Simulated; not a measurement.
Relaxing Al8Ga9CoN18

These are results of DFT PBE, scalar-relativistic, plane waves, PAW, not measurements. (420 eV cutoff, 2×2×2 k-mesh, shifted by half a step, Gaussian smearing of 0.01 eV, collinear spin)

What was changed: Co on a Al site (Wyckoff letter a), charge +1, atoms relaxed at the host's cell.

In a supercell of 36 atoms the defect feels its periodic images.

Command:

```bash
dft run input.yaml --threads 4 --pin off --max-ram 6144MiB --backend cpu --events-out ev --progress --plain --runs-dir out
```

Input:

```yaml
crystal:
  lattice:
    - [1.0e-10, 5.4944476069, -5.1427755738]
    - [4.7583312073, -2.7472238035, -5.1427755738]
    - [-4.7583312073, -2.7472238034, -5.1427755738]
  atoms:
    - { symbol: Co, position: [0.0003942269, 0.0003942269, 0.0003942269], spin: 3.0 }
    - { symbol: Al, position: [0.334371929, 0.6669835648, -0.0001415955] }
    - { symbol: Al, position: [-0.0001415955, 0.334371929, 0.6669835648] }
    - { symbol: Al, position: [0.6669835648, 0.334371929, -0.0001415955] }
    - { symbol: Al, position: [0.334371929, -0.0001415955, 0.6669835648] }
    - { symbol: Al, position: [-0.0001415955, 0.6669835648, 0.334371929] }
    - { symbol: Al, position: [0.6667400172, 0.6667400172, 0.6667400172] }
    - { symbol: Al, position: [0.3332337635, 0.3332337635, 0.3332337635] }
    - { symbol: Al, position: [0.6669835648, -0.0001415955, 0.334371929] }
    - { symbol: Ga, position: [0.9444047326, 0.2797746954, 0.2797746954] }
    - { symbol: Ga, position: [0.2797746954, 0.9444047326, 0.2797746954] }
    - { symbol: Ga, position: [0.9451097952, 0.6118770095, 0.9451097952] }
    - { symbol: Ga, position: [0.6118520521, 0.6118520521, 0.2787668598] }
    - { symbol: Ga, position: [0.2797746954, 0.2797746954, 0.9444047326] }
    - { symbol: Ga, position: [0.9451097952, 0.9451097952, 0.6118770095] }
    - { symbol: Ga, position: [0.6118770095, 0.9451097952, 0.9451097952] }
    - { symbol: Ga, position: [0.2787668598, 0.6118520521, 0.6118520521] }
    - { symbol: Ga, position: [0.6118520521, 0.2787668598, 0.6118520521] }
    - { symbol: "N", position: [0.0736263661, 0.4077336433, 0.4077336433] }
    - { symbol: "N", position: [0.4077336433, 0.0736263661, 0.4077336433] }
    - { symbol: "N", position: [0.075719969, 0.7336346434, 0.075719969] }
    - { symbol: "N", position: [0.740322227, 0.740322227, 0.407326612] }
    - { symbol: "N", position: [0.4077336433, 0.4077336433, 0.0736263661] }
    - { symbol: "N", position: [0.075719969, 0.075719969, 0.7336346434] }
    - { symbol: "N", position: [0.7336346434, 0.075719969, 0.075719969] }
    - { symbol: "N", position: [0.407326612, 0.740322227, 0.740322227] }
    - { symbol: "N", position: [0.740322227, 0.407326612, 0.740322227] }
    - { symbol: "N", position: [0.1265906634, 0.1265906634, 0.1265906634] }
    - { symbol: "N", position: [0.4572535799, 0.7903640105, 0.1240255114] }
    - { symbol: "N", position: [0.1240255114, 0.4572535799, 0.7903640105] }
    - { symbol: "N", position: [0.7903640105, 0.4572535799, 0.1240255114] }
    - { symbol: "N", position: [0.4572535799, 0.1240255114, 0.7903640105] }
    - { symbol: "N", position: [0.1240255114, 0.7903640105, 0.4572535799] }
    - { symbol: "N", position: [0.790373797, 0.790373797, 0.790373797] }
    - { symbol: "N", position: [0.4570925142, 0.4570925142, 0.4570925142] }
    - { symbol: "N", position: [0.7903640105, 0.1240255114, 0.4572535799] }
  host:
    lattice:
      - [3.1722208049, 0.0, 0.0]
      - [-1.5861104024, 2.7472238034, 0.0]
      - [0.0, 0.0, 5.1427755738]
    atoms:
      - { symbol: Al, position: [0.0, 0.0, 0.9992953872] }
      - { symbol: Ga, position: [0.6666666667, 0.3333333333, 0.4972710445] }
      - { symbol: "N", position: [0.6666666667, 0.3333333333, 0.1116634303] }
      - { symbol: "N", position: [0.0, 0.0, 0.628170148] }
total_charge: 1
basis:
  ecutwfc: 420
  xc_grid: 2
kpoints:
  mp_grid: { grid: [2, 2, 2], shift: [0.5, 0.5, 0.5] }
hamiltonian:
  xc: pbe
scf:
  occupations: { method: gaussian, width: 0.01 }
output:
  forces: true
  stress: false
  eigenvalues: true
  populations: true
  charged_corrections:
    defect_position: [0.00023487, 0.00023487, 0.00023487]
    epsilon: [[9.3114, 0.0, 0.0], [0.0, 9.3114, 0.0], [0.0, 0.0, 10.5144]]
  write_density: true
  write_potential: true
  elf: true
  volumetric_format: npy
magnetization:
  spin_polarized: true
relax:
  adjacent_minimum: "off"
  f_tol: 0.025
  max_steps: 45
```

F is the free energy.

Steps:

```tsv
step	F − F(1) (eV)	largest force component (eV/Å)
1	0.0000	0.972
2	-0.0870	0.607
3	-0.1243	0.102
4	-0.1253	0.016
5	-0.1253	0.016
```

Relaxed structure:

```xyz
36
Lattice="0.0000 5.4944 -5.1428 4.7583 -2.7472 -5.1428 -4.7583 -2.7472 -5.1428" Properties=species:S:1:pos:R:3 pbc="T T T"
Co    0.0000    0.0000   -0.0052
Al    3.1784    0.0185   -5.1531
Al   -1.5732   -2.7619   -5.1531
Al    1.6052    2.7434   -5.1531
Al   -3.1784    0.0185   -5.1531
Al    1.5732   -2.7619   -5.1531
Al    0.0000    0.0000  -10.2813
Al    0.0000    0.0000   -5.1512
Al   -1.6052    2.7434   -5.1531
Ga    0.0000    3.6321   -7.7387
Ga    3.1455   -1.8161   -7.7387
Ga   -1.5810    0.9128  -12.8503
Ga    1.5798    0.9121   -7.7319
Ga   -3.1455   -1.8161   -7.7387
Ga    1.5810    0.9128  -12.8503
Ga    0.0000   -1.8256  -12.8503
Ga    0.0000   -1.8242   -7.7319
Ga   -1.5798    0.9121   -7.7319
N     0.0000   -1.8296   -4.5663
N    -1.5844    0.9148   -4.5663
N     3.1599   -1.8244   -4.5652
N     1.5855    0.9154   -9.7094
N     1.5844    0.9148   -4.5663
N    -3.1599   -1.8244   -4.5652
N     0.0000    3.6488   -4.5652
N     0.0000   -1.8308   -9.7094
N    -1.5855    0.9154   -9.7094
N     0.0000    0.0000   -1.9031
N     3.1722    0.0009   -7.0579
N    -1.5853   -2.7477   -7.0579
N     1.5869    2.7467   -7.0579
N    -3.1722    0.0009   -7.0579
N     1.5853   -2.7477   -7.0579
N     0.0000    0.0000  -12.1918
N     0.0000    0.0000   -7.0554
N    -1.5869    2.7467   -7.0579
```

The run converged. It took 95 s on 4 threads of Arm Neoverse V1 (shared host), peak memory 1.5 GiB.